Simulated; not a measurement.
# CaZn₂P₂, a database entry at a rescaled volume

```xyz
5
Lattice="2.0089 3.4795 0.0000 -2.0089 3.4795 0.0000 0.0000 0.0000 6.8018" Properties=species:S:1:pos:R:3 pbc="T T T"
Zn   -0.0002    2.3198    4.2974
Zn    0.0002    4.6393    2.5044
P    -0.0002    2.3198    1.7726
P     0.0002    4.6393    5.0293
Ca    0.0000    0.0000    0.0000
```

Level: PBE, no spin polarisation; 420 eV; 7×7×4 Γ-centred mesh; fermi-dirac occupations (width 0.1 eV); the program, fixed geometry.

- Formation energy: -0.72 eV an atom against the elements' usual phases (free molecules for gases, crystals otherwise, with no correction for O₂ or N₂), so it is bound against them; other compounds may still compete. Relaxing would lower it.
- Charges: Bader charges in e: Ca +1.39, Zn +0.57, P -1.26. In the mean Ca gives up most and P takes most.
- Forces: The largest is on Zn2 (and as large on other atoms): 0.05 eV/Å, components (0.00, 0.00, -0.05). It makes 72° with the line to a nearest neighbour, P3 at 2.43 Å.
- Stress: The pressure is 1.2 GPa (compression positive), so with the atoms held at these fractions the cell would first expand.
- Electronic structure: The gap is 0.86 eV, indirect (the least direct gap found is 1.05 eV). A semilocal functional usually gives too small a gap.

Origin: a database entry at a rescaled volume.

Time and hardware: the run behind this (5 atoms in its input) needed 1.8 min on one thread (processor not recorded). The program was a development build.
